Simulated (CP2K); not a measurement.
**CsAu under changes of volume**

One of the cells (38.600 Å³/atom); the others are scaled copies at fixed shape and fractional positions:

```
Au Cs
1.0
     4.25800    0.00000    0.00000
     0.00000    4.25800    0.00000
     0.00000    0.00000    4.25800
Au Cs
1 1
Direct
  0.00000 0.00000 0.00000
  0.50000 0.50000 0.50000
```

* Program: CP2K 2026.2
* Functional: PBEsol
* Potentials or basis: POTENTIAL_UZH Au GTH-PBE-q11, Cs GTH-PBE-q9; TZVP-MOLOPT-PBE-GTH basis
* Density cutoff: 6803 eV
* k mesh: 6 × 6 × 6
* Occupations: fermi-dirac, width 0.05 eV
* Spin: no spin polarisation

```tsv
volume (Å³/atom)	energy over the lowest point (meV/atom)	pressure (GPa)	gap on the mesh (eV)
36.284	1.72	0.5	0.66
37.056	0.10	0.2	0.69
37.828	0.00	-0.1	0.73
38.600	?	?	?
39.372	3.62	-0.6	0.79
40.144	7.04	-0.8	0.83
40.916	11.35	-1.0	0.86
```

Task: What does the run at 38.600 Å³/atom give?

Result: Energy over the lowest point 1.23 meV/atom; pressure -0.4 GPa; gap on the mesh 0.76 eV.

Worked out: A Birch-Murnaghan fit of order 3 (a polynomial in V^(-2/3)) to the other rows has its minimum at 37.49 Å³/atom with B0 = V·E''(V) = 14.2 GPa and B' = 5.4. It gives 1.23 meV/atom at 38.600 Å³/atom, against the run's 1.23, and -dE/dV = -0.4 GPa, against -0.4. A straight line through the other rows of the gap, of slope 1.68 eV per unit of ln V, gives 0.76 eV, against the run's 0.76.

Energies are extrapolated to zero smearing.

Caveats: with these potentials and basis sets, volumes of gold and of layered tellurides can stand 1.5 % and more from those of plane-wave programs; the potentials were made for another functional, which shifts forces and pressure; spin-orbit coupling is left out, which moves the levels of the heavy elements; the basis of atomic orbitals isn't converged, which shifts pressures, moduli and gaps.

A mesh can miss the band edges.

Time and hardware: 7 timed runs behind this (PBEsol single point; inputs of 2 atoms) took 15 to 29 s of wall time each (median 20 s), on one thread of Intel Xeon 6975P-C (Granite Rapids). Launch command: `OMP_NUM_THREADS=1 cp2k.psmp -i csau_eos.inp -o csau_eos.out`. The hosts were shared with other jobs, which can slow a run.
